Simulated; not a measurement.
# Ti2O: properties at the relaxed cell

An exercise on one series of results from a longer session: the logs are not shown, and one member is left open.

Computed with an electronic-structure code (DFT PBE, scalar-relativistic, plane waves, PAW, unless a step's input says otherwise).

2 further runs of the same task are left out: 2 set aside as unsound or not needed.

### The structure to begin with

The structure is trigonal, space group P-3m1 (No. 164). The conventional cell has a = 2.979 Å, b = 2.979 Å, c = 4.805 Å, α = 90.00°, β = 90.00°, γ = 120.00°. Around Ti (site symmetry 3m) lie 3 O at 2.14 Å. O (site symmetry -3m) is surrounded by 6 Ti at 2.14 Å.

Coordinates:

```xyz
3
Lattice="2.9790 0.0000 0.0000 -1.4895 2.5799 0.0000 0.0000 0.0000 4.8050" Properties=species:S:1:pos:R:3 pbc="T T T"
Ti    1.4895    0.8600    1.2789
Ti    0.0000    1.7199    3.5261
O     0.0000    0.0000    0.0000
```

This cell was relaxed beforehand with the same method: volume 12.31 Å³/atom, gap on the mesh none (metal).

Set-up of the first run:

input.yaml

```yaml
crystal:
  lattice:
    - [2.9489082858, 0.0, 0.0]
    - [-1.4744541429, 2.5538294889, 0.0]
    - [0.0, 0.0, 4.7564830062]
  atoms:
    - { symbol: Ti, position: [0.6666666667, 0.3333333333, 0.2661597102] }
    - { symbol: Ti, position: [0.3333333333, 0.6666666667, 0.7338402898] }
    - { symbol: O, position: [0.0, 0.0, 0.0] }
basis:
  ecutwfc: 420
kpoints:
  mp_grid: { grid: [18, 18, 10] }
hamiltonian:
  xc: pbe
scf:
  occupations: { method: gaussian, width: 0.1 }
output:
  forces: true
  stress: true
  eigenvalues: true
relax:
  adjacent_minimum: "off"
  f_tol: 0.01
  max_steps: 30
  cell: { stress_tol: 0.1, fix: [volume] }
```

Run with:

```bash
$ dft run input.yaml --threads 1 --pin off --max-ram 2560MiB --backend cpu --events-out ev --progress --plain --runs-dir out
```

Among the steps run: Point at V/V0 = 0.97; Point at V/V0 = 1.03; Volume × 0.94; Point at V/V0 = 1.06; The cell scaled to 0.91 of its volume; Volume × 1.10; Volume × 0.88.

One of the session's tables, all rows but one given; the rest of the session is left out.

It belongs to the step «Equation of state». 

```
volume (Å³/atom)  energy above the lowest point (meV/atom)  pressure (GPa)
          10.833                                     124.9           30.35
          11.202                                      66.3           20.87
          11.571                                      27.8           12.77
          11.940                                         ?               ?
          12.310                                       0.0           -0.01
          12.679                                       6.0           -5.04
          13.048                                      22.7           -9.32
          13.541                                      59.0          -14.06
```

**Question.** Estimate the row for volume (Å³/atom) = 11.940.

Worked estimate for «energy above the lowest point (meV/atom)». A straight line through the neighbours (11.571, 27.8) and (12.310, 0.0) gives 27.8 + (0.0 − 27.8) × (11.940 − 11.571) / (12.310 − 11.571) = 13.9; a parabola fitted to 4 rows on both sides gives 6.5.

**Answer.** energy above the lowest point (meV/atom): 6.5; pressure (GPa): 5.88. In «energy above the lowest point (meV/atom)» the line misses by +7.4 and the parabola by 0.0.

Caveats from the session: Spin polarisation is off in the runs that give these values; a magnetic solution could lie lower.

Wall-clock times with 3 atoms in the input, where recorded: PBE fixed-volume relaxation (7 runs), 36 to 51 s each; PBE cell relaxation, 62 s. They ran on one thread (processor not recorded). This isn't a like-for-like benchmark. The program was a development build.
